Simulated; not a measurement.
# YbNi2: the effect of functional

The system is YbNi2.

```
CELL_PARAMETERS angstrom
0.00000 3.54950 3.54950
3.54950 0.00000 3.54950
3.54950 3.54950 0.00000
ATOMIC_POSITIONS crystal
Yb 0.75000 0.75000 0.75000
Yb 0.50000 0.50000 0.50000
Ni 0.12500 0.62500 0.12500
Ni 0.12500 0.12500 0.62500
Ni 0.62500 0.12500 0.12500
Ni 0.12500 0.12500 0.12500
```

Alike in all runs:

| Item | Value |
| --- | --- |
| Program | unnamed code |
| Task | band structure |
| Potentials or basis | built-in PAW |
| k mesh | 7 × 7 × 7 |
| Occupations | fermi-dirac, width 0.05 eV |
| Spin | collinear spin, ferromagnetic start |
| Starting moments | [1.0, 1.0, 1.0, 1.0, 1.0, 1.0] μB |

| functional | cutoff | pressure (GPa) | moment (μB) |
| --- | --- | --- | --- |
| LDA | 420 eV (not typed: the program's choice for these potentials) | -9.8 | 0.00 |
| PBEsol | 420 eV (not typed: the program's choice for these potentials) | -4.7 | 0.00 |
| r2SCAN | 500 eV (not typed: the program's choice for these potentials) | ? | ? |

Q: What does the run with functional r2SCAN give?

A: Pressure -2.3 GPa; moment 1.26 μB.

Caveats: the PAW data sets come from PBE, with cores solved anew for the run's functional, which leaves a small shift of forces and pressure; the starting moments weren't kept (some runs); the magnetic or orbital state may not be the lowest (some runs).

Wall times with 6 atoms in the input: PBEsol band structure, 62 s; LDA band structure, 75 s; r2SCAN band structure, 2.2 min. They ran on 2 threads of Arm Neoverse V2. Launch command: `dft run input.yaml --threads 2 --pin off --max-ram 5632MiB --backend cpu --events-out ev --progress --plain --runs-dir out`. Each time covers all that its run computed. The hosts were shared with other jobs. The program was a development build.
